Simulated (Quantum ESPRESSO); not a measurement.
# TiAu (Pm-3m) in Quantum ESPRESSO: equation of state

How stiff is TiAu in PBEsol, and what volume does it want? The cell is scaled to several volumes.

Program: Quantum ESPRESSO 7.5. These are calculated values, not measurements. Logs are shortened: lines on timing, memory, paths and dates and some standing lists are left out, and cuts for length are marked.

## Step 1: The crystal as given

The structure is cubic, space group Pm-3m (No. 221). The conventional cell has a = 3.254 Å, b = 3.254 Å, c = 3.254 Å, α = 90.00°, β = 90.00°, γ = 90.00°. Around Au (site symmetry m-3m) lie 8 Ti at 2.82 Å. Around Ti (site symmetry m-3m) lie 8 Au at 2.82 Å.

Measurements of this composition are mostly on another form, of space group No. 51.

## Step 2: Single point, PBEsol, 16.19 Å³/atom

Contents of pw.in:

```
&CONTROL
  calculation = 'scf'
  prefix = 'pwscf'
  outdir = './tmp'
  pseudo_dir = './pseudo'
  tprnfor = .true.
  tstress = .true.
  disk_io = 'nowf'
/
&SYSTEM
  ibrav = 0
  nat = 2
  ntyp = 2
  ecutwfc = 45
  ecutrho = 360
  nbnd = 18
  occupations = 'smearing'
  smearing = 'fd'
  degauss = 0.00367493
/
&ELECTRONS
  conv_thr = 4d-10
  electron_maxstep = 120
  mixing_beta = 0.5
/
ATOMIC_SPECIES
Au   196.9666 au_pbesol_v1.uspp.F.UPF
Ti    47.8670 ti_pbesol_v1.4.uspp.F.UPF
CELL_PARAMETERS angstrom
   3.1875731978    0.0000000000    0.0000000000
   0.0000000000    3.1875731978    0.0000000000
   0.0000000000    0.0000000000    3.1875731978
ATOMIC_POSITIONS crystal
Au     0.0000000000    0.0000000000    0.0000000000
Ti     0.5000000000    0.5000000000    0.5000000000
K_POINTS automatic
8 8 8 0 0 0
```

Potentials or basis: GBRV 1.5 PBEsol.

Started as:

```sh
OMP_NUM_THREADS=1 mpirun -n 2 pw.x -nk 2 -in pw.in > pw.out
```

pw.out:

```text
This program is part of the open-source Quantum ESPRESSO suite
     for quantum simulation of materials; please cite
[... 6 lines left out ...]
     using ibrav=0 with symmetry is DISCOURAGED, use correct ibrav instead

     K-points division:     npool     =       2
     Subspace diagonalization in iterative solution of the eigenvalue problem:
     a serial algorithm will be used

     G-vector sticks info
     --------------------
     sticks:   dense  smooth     PW     G-vecs:    dense   smooth      PW
     Sum        1041     517    177                25269     8925    1647

     Using Slab Decomposition

     bravais-lattice index     =            0
     lattice parameter (alat)  =       6.0236  a.u.
     unit-cell volume          =     218.5632 (a.u.)^3
     number of atoms/cell      =            2
     number of atomic types    =            2
     number of electrons       =        23.00
     number of Kohn-Sham states=           18
     kinetic-energy cutoff     =      45.0000  Ry
     charge density cutoff     =     360.0000  Ry
     scf convergence threshold =      4.0E-10
     mixing beta               =       0.5000
     number of iterations used =            8  plain     mixing
     Exchange-correlation= SLA  PW   PSX  PSC
                           (   1   4  10   8   0   0   0)

     celldm(1)=   6.023640  celldm(2)=   0.000000  celldm(3)=   0.000000
     celldm(4)=   0.000000  celldm(5)=   0.000000  celldm(6)=   0.000000

     crystal axes: (cart. coord. in units of alat)
               a(1) = (   1.000000   0.000000   0.000000 )
               a(2) = (   0.000000   1.000000   0.000000 )
               a(3) = (   0.000000   0.000000   1.000000 )

     reciprocal axes: (cart. coord. in units 2 pi/alat)
               b(1) = (  1.000000  0.000000  0.000000 )
               b(2) = (  0.000000  1.000000  0.000000 )
               b(3) = (  0.000000  0.000000  1.000000 )

     PseudoPot. # 1 for Au read from file:
     au_pbesol_v1.uspp.F.UPF
     Pseudo is Ultrasoft + core correction, Zval = 11.0
     Generated by new atomic code, or converted to UPF format
     Using radial grid of  985 points,  7 beta functions with:
                l(1) =   0
                l(2) =   0
                l(3) =   1
                l(4) =   1
                l(5) =   2
                l(6) =   2
                l(7) =   3
     Q(r) pseudized with  6 coefficients,  rinner =    1.900   1.900   1.900
                                                       1.900   1.900   1.900
                                                       1.900

     PseudoPot. # 2 for Ti read from file:
     ti_pbesol_v1.4.uspp.F.UPF
     Pseudo is Ultrasoft + core correction, Zval = 12.0
     Generated by new atomic code, or converted to UPF format
     Using radial grid of  851 points,  6 beta functions with:
                l(1) =   0
                l(2) =   0
                l(3) =   1
                l(4) =   1
                l(5) =   2
                l(6) =   2
     Q(r) pseudized with  6 coefficients,  rinner =    1.000   1.000   1.000
                                                       1.000   1.000

     atomic species   valence    mass     pseudopotential
     Au               11.00   196.96660     Au( 1.00)
     Ti               12.00    47.86700     Ti( 1.00)

     48 Sym. Ops., with inversion, found

   Cartesian axes

     site n.     atom                  positions (alat units)
         1        Au     tau(   1) = (   0.0000000   0.0000000   0.0000000  )
         2        Ti     tau(   2) = (   0.5000000   0.5000000   0.5000000  )

     number of k points=    35  Fermi-Dirac smearing, width (Ry)=  0.0037
                       cart. coord. in units 2pi/alat
        k(    1) = (   0.0000000   0.0000000   0.0000000), wk =   0.0039062
        k(    2) = (   0.0000000   0.0000000   0.1250000), wk =   0.0234375
        k(    3) = (   0.0000000   0.0000000   0.2500000), wk =   0.0234375
        k(    4) = (   0.0000000   0.0000000   0.3750000), wk =   0.0234375
        k(    5) = (   0.0000000   0.0000000  -0.5000000), wk =   0.0117188
        k(    6) = (   0.0000000   0.1250000   0.1250000), wk =   0.0468750
[... 27 lines left out ...]
        k(   34) = (   0.3750000  -0.5000000  -0.5000000), wk =   0.0234375
        k(   35) = (  -0.5000000  -0.5000000  -0.5000000), wk =   0.0039062

     Dense  grid:    25269 G-vectors     FFT dimensions: (  40,  40,  40)

     Smooth grid:     8925 G-vectors     FFT dimensions: (  25,  25,  25)

     Check: negative core charge=   -0.000005

     Initial potential from superposition of free atoms

     starting charge      21.9998, renormalised to      23.0000

     negative rho (up, down):  7.338E-04 0.000E+00
     Starting wfcs are   19 randomized atomic wfcs

     Self-consistent Calculation

     iteration #  1     ecut=    45.00 Ry     beta= 0.50
     Davidson diagonalization with overlap
     ethr =  1.00E-02,  avg # of iterations =  2.7

     negative rho (up, down):  3.907E-04 0.000E+00

     total energy              =    -231.12816791 Ry
     estimated scf accuracy    <       4.79659016 Ry

     iteration #  2     ecut=    45.00 Ry     beta= 0.50
     Davidson diagonalization with overlap
     ethr =  1.00E-02,  avg # of iterations =  2.8

     negative rho (up, down):  5.285E-04 0.000E+00

     total energy              =    -233.72565421 Ry
     estimated scf accuracy    <       6.18860219 Ry
[... 100 lines left out ...]
     iteration # 14     ecut=    45.00 Ry     beta= 0.50
     Davidson diagonalization with overlap
     ethr =  7.85E-12,  avg # of iterations =  3.0

     negative rho (up, down):  5.460E-04 0.000E+00

     total energy              =    -233.94507976 Ry
     estimated scf accuracy    <          7.6E-10 Ry

     iteration # 15     ecut=    45.00 Ry     beta= 0.50
     Davidson diagonalization with overlap
     ethr =  3.32E-12,  avg # of iterations =  2.0

     negative rho (up, down):  5.460E-04 0.000E+00

     End of self-consistent calculation

          k = 0.0000 0.0000 0.0000 (  1141 PWs)   bands (ev):

   -41.1894 -17.4701 -17.4701 -17.4701   6.8362   9.2652   9.2652  11.3578
    11.3578  11.3578  16.2463  16.2463  18.0810  18.0810  18.0810  22.8956
    22.8956  22.8956

          k = 0.0000 0.0000 0.1250 (  1117 PWs)   bands (ev):

   -41.1872 -17.4951 -17.4688 -17.4688   7.1229   9.3509   9.4406  11.2941
    11.2941  11.4019  16.0790  16.2788  17.6663  17.6663  17.9944  21.6459
    23.6828  23.6828

          k = 0.0000 0.0000 0.2500 (  1117 PWs)   bands (ev):

   -41.1818 -17.5551 -17.4657 -17.4657   7.8925   9.5744   9.9515  11.1449
    11.1449  11.5126  15.6608  16.0787  16.9284  16.9284  17.7824  19.6650
    25.5129  25.5129
[... 175 lines left out ...]
          k = 0.3750 0.3750-0.5000 (  1104 PWs)   bands (ev):

   -41.1514 -17.6032 -17.5800 -17.5780   9.7946  10.0102  10.0756  11.6737
    11.9067  13.4354  14.0721  14.7529  17.8471  18.1603  19.8182  21.2783
    21.6943  24.2575

          k = 0.3750-0.5000-0.5000 (  1084 PWs)   bands (ev):

   -41.1494 -17.6015 -17.6015 -17.5776   9.8073   9.9963   9.9963  11.7337
    12.5270  13.9433  13.9970  13.9970  18.0237  18.3332  19.2961  22.0865
    22.0865  23.8221

          k =-0.5000-0.5000-0.5000 (  1088 PWs)   bands (ev):

   -41.1473 -17.6003 -17.6003 -17.6003   9.9242   9.9242   9.9242  12.5344
    12.5344  13.8334  13.8334  13.8334  18.3425  18.3425  18.5770  23.8824
    23.8824  23.8824

     the Fermi energy is    15.9683 ev

!    total energy              =    -233.94507976 Ry
     estimated scf accuracy    <          9.4E-11 Ry
     smearing contrib. (-TS)   =      -0.00226792 Ry
     internal energy E=F+TS    =    -233.94281184 Ry

     The total energy is F=E-TS. E is the sum of the following terms:
     one-electron contribution =     -25.09426630 Ry
     hartree contribution      =      30.97645119 Ry
     xc contribution           =     -79.85612861 Ry
     ewald contribution        =    -159.96886813 Ry

     convergence has been achieved in  15 iterations

     negative rho (up, down):  5.460E-04 0.000E+00

     Forces acting on atoms (cartesian axes, Ry/au):

     atom    1 type  1   force =     0.00000000    0.00000000    0.00000000
     atom    2 type  2   force =     0.00000000    0.00000000    0.00000000

     Total force =     0.000000     Total SCF correction =     0.000000

     Computing stress (Cartesian axis) and pressure

     negative rho (up, down):  5.460E-04 0.000E+00
          total   stress  (Ry/bohr**3)                   (kbar)     P=       44.11
   0.00029983   0.00000000   0.00000000           44.11        0.00        0.00
   0.00000000   0.00029983   0.00000000            0.00       44.11        0.00
   0.00000000   0.00000000   0.00029983            0.00        0.00       44.11

=------------------------------------------------------------------------------=
   JOB DONE.
=------------------------------------------------------------------------------=
```

It took 20 s on 2 MPI ranks of Arm Neoverse N1, shared host; peak memory 0.26 GiB.

Results:

```yaml
Free_energy: -3182.9850 eV
Pressure: 4.4 GPa
Band_gap_on_the_k_mesh: none (metal or under the smearing width)
```

## Step 3: Single point, PBEsol, 16.54 Å³/atom

Edit pw.in of step 2 so:

```diff
@@ -29,5 +29,5 @@
 CELL_PARAMETERS angstrom
-   3.1875731978    0.0000000000    0.0000000000
-   0.0000000000    3.1875731978    0.0000000000
-   0.0000000000    0.0000000000    3.1875731978
+   3.2100216359    0.0000000000    0.0000000000
+   0.0000000000    3.2100216359    0.0000000000
+   0.0000000000    0.0000000000    3.2100216359
 ATOMIC_POSITIONS crystal
```

Potentials or basis: GBRV 1.5 PBEsol.

Started as:

```sh
OMP_NUM_THREADS=1 mpirun -n 2 pw.x -nk 2 -in pw.in > pw.out
```

It took 21 s on 2 MPI ranks of Arm Neoverse N1, shared host; peak memory 0.28 GiB.

The run converged. Its results:

```yaml
Free_energy: -3182.9962 eV
Pressure: 0.8 GPa
Band_gap_on_the_k_mesh: none (metal or under the smearing width)
```

## Step 4: Single point, PBEsol, 16.88 Å³/atom

Edit pw.in of step 3 so:

```diff
@@ -29,5 +29,5 @@
 CELL_PARAMETERS angstrom
-   3.2100216359    0.0000000000    0.0000000000
-   0.0000000000    3.2100216359    0.0000000000
-   0.0000000000    0.0000000000    3.2100216359
+   3.2321604158    0.0000000000    0.0000000000
+   0.0000000000    3.2321604158    0.0000000000
+   0.0000000000    0.0000000000    3.2321604158
 ATOMIC_POSITIONS crystal
```

Started as:

```sh
OMP_NUM_THREADS=1 mpirun -n 2 pw.x -nk 2 -in pw.in > pw.out
```

It took 24 s on 2 MPI ranks of Arm Neoverse N1, shared host; peak memory 0.28 GiB.

Results (log left out):

| Property | Result |
| --- | --- |
| Free energy | -3182.9928 eV |
| Pressure | -2.4 GPa |
| Band gap on the k mesh | none (metal or under the smearing width) |

## Step 5: Single point, PBEsol, 17.23 Å³/atom

Edit pw.in of step 4 so:

```diff
@@ -29,5 +29,5 @@
 CELL_PARAMETERS angstrom
-   3.2321604158    0.0000000000    0.0000000000
-   0.0000000000    3.2321604158    0.0000000000
-   0.0000000000    0.0000000000    3.2321604158
+   3.2540000000    0.0000000000    0.0000000000
+   0.0000000000    3.2540000000    0.0000000000
+   0.0000000000    0.0000000000    3.2540000000
 ATOMIC_POSITIONS crystal
```

Started as:

```sh
OMP_NUM_THREADS=1 mpirun -n 2 pw.x -nk 2 -in pw.in > pw.out
```

Wall time 24 s (2 MPI ranks of Arm Neoverse N1, shared host); peak memory 0.28 GiB.

Results (log left out):

- Free energy: -3182.9763 eV
- Pressure: -5.3 GPa
- Band gap on the k mesh: none (metal or under the smearing width)

## Step 6: Single point, PBEsol, 17.57 Å³/atom

Edit pw.in of step 5 so:

```diff
@@ -29,5 +29,5 @@
 CELL_PARAMETERS angstrom
-   3.2540000000    0.0000000000    0.0000000000
-   0.0000000000    3.2540000000    0.0000000000
-   0.0000000000    0.0000000000    3.2540000000
+   3.2755502969    0.0000000000    0.0000000000
+   0.0000000000    3.2755502969    0.0000000000
+   0.0000000000    0.0000000000    3.2755502969
 ATOMIC_POSITIONS crystal
```

Potentials or basis: GBRV 1.5 PBEsol.

Started as:

```sh
OMP_NUM_THREADS=1 mpirun -n 2 pw.x -nk 2 -in pw.in > pw.out
```

It took 25 s on 2 MPI ranks of Arm Neoverse N1, shared host; peak memory 0.28 GiB.

The run converged. Its results:

```
Free energy            : -3182.9483 eV
Pressure               : -7.8 GPa
Band gap on the k mesh : none (metal or under the smearing width)
```

## Step 7: Single point, PBEsol, 17.92 Å³/atom

Edit pw.in of step 6 so:

```diff
@@ -29,5 +29,5 @@
 CELL_PARAMETERS angstrom
-   3.2755502969    0.0000000000    0.0000000000
-   0.0000000000    3.2755502969    0.0000000000
-   0.0000000000    0.0000000000    3.2755502969
+   3.2968207000    0.0000000000    0.0000000000
+   0.0000000000    3.2968207000    0.0000000000
+   0.0000000000    0.0000000000    3.2968207000
 ATOMIC_POSITIONS crystal
```

Started as:

```sh
OMP_NUM_THREADS=1 mpirun -n 2 pw.x -nk 2 -in pw.in > pw.out
```

Wall time 26 s (2 MPI ranks of Arm Neoverse N1, shared host); peak memory 0.28 GiB.

Results (log left out):

- Free energy: -3182.9101 eV
- Pressure: -10.0 GPa
- Band gap on the k mesh: none (metal or under the smearing width)

## Step 8: Single point, PBEsol, 18.26 Å³/atom

Edit pw.in of step 7 so:

```diff
@@ -29,5 +29,5 @@
 CELL_PARAMETERS angstrom
-   3.2968207000    0.0000000000    0.0000000000
-   0.0000000000    3.2968207000    0.0000000000
-   0.0000000000    0.0000000000    3.2968207000
+   3.3178201242    0.0000000000    0.0000000000
+   0.0000000000    3.3178201242    0.0000000000
+   0.0000000000    0.0000000000    3.3178201242
 ATOMIC_POSITIONS crystal
```

Started as:

```sh
OMP_NUM_THREADS=1 mpirun -n 2 pw.x -nk 2 -in pw.in > pw.out
```

It took 27 s on 2 MPI ranks of Arm Neoverse N1, shared host; peak memory 0.3 GiB.

The run converged. Its results:

| Quantity | Value |
| --- | --- |
| Free energy | -3182.8628 eV |
| Pressure | -12.0 GPa |
| Band gap on the k mesh | none (metal or under the smearing width) |

## Step 9: Equation of state, PBEsol

Potentials or basis: GBRV 1.5 PBEsol.

This step only gathers the single runs of the series.

Results:

```yaml
Equilibrium_volume: 16.62 Å³/atom
Bulk_modulus: 160 GPa
Pressure_derivative_of_the_bulk_modulus: 4.8
```

Energy against volume, from the lowest point:
```csv
volume (Å³/atom),energy (meV/atom)
16.194,5.62
16.538,0.00
16.883,1.71
17.228,9.93
17.572,23.94
17.917,43.07
18.261,66.72
```

The run has no spin-orbit coupling, so splittings on Au are missing.
